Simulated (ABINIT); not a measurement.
SnS2 (Berndtite-2T) in ABINIT: convergence with smearing width

The system is SnS2 (Berndtite-2T).

```
CELL_PARAMETERS angstrom
3.63900 0.00000 0.00000
-1.81950 3.15147 0.00000
0.00000 0.00000 5.86800
ATOMIC_POSITIONS crystal
Sn 0.99016 0.98852 0.00451
S 0.66031 0.33255 0.74897
S 0.33613 0.66775 0.24460
```

The cell isn't the ideal one: atoms moved at random, drawn with an rms of 0.05 Å.

- Program: ABINIT 10.8.3 (patched build)
- Task: single point
- Functional: PBEsol
- Potentials or basis: PseudoDojo NC SR PBEsol v0.4.1 standard
- Cutoff: 980 eV
- k mesh: 5 × 5 × 3
- Occupations: methfessel-paxton, width 0.272 eV
- Spin: no spin polarisation

These are the settings of the first run; the series varies smearing width, with any setting tied to it.

Hardware: 1 thread of Arm Neoverse V1 (shared host).

```tsv
smearing width	energy less the tightest run (meV/atom)	largest force (eV/Å)	gap on the mesh (eV)	SCF cycles	CPU time (s)	peak memory (GiB)
0.272 eV	0.47	0.875	1.349	13	120	0.12
0.2 eV	1.01	0.900	1.356	13	120	0.12
0.136 eV	0.31	0.889	1.353	13	120	0.12
0.1 eV	0.09	0.880	1.350	13	120	0.12
0.05 eV	0.01	0.875	1.349	13	120	0.12
0.025 eV	0.00	0.875	1.349	13	120	0.12
0.01 eV	0.00	0.875	1.349	13	120	0.12
```

Against the tightest run, the energy stays within 1 meV/atom from 0.136 eV on; the largest force stays within 0.005 eV/Å from 0.1 eV on; the gap on the mesh stays within 0.01 eV from 0.272 eV on. The tightest run that finished is the yardstick and may itself not be fully converged.

Caveat, for the tightest run too: spin-orbit coupling is left out, which moves the levels of the heavy elements; an odd mesh through Γ misses points on the zone boundary, where band edges often lie.
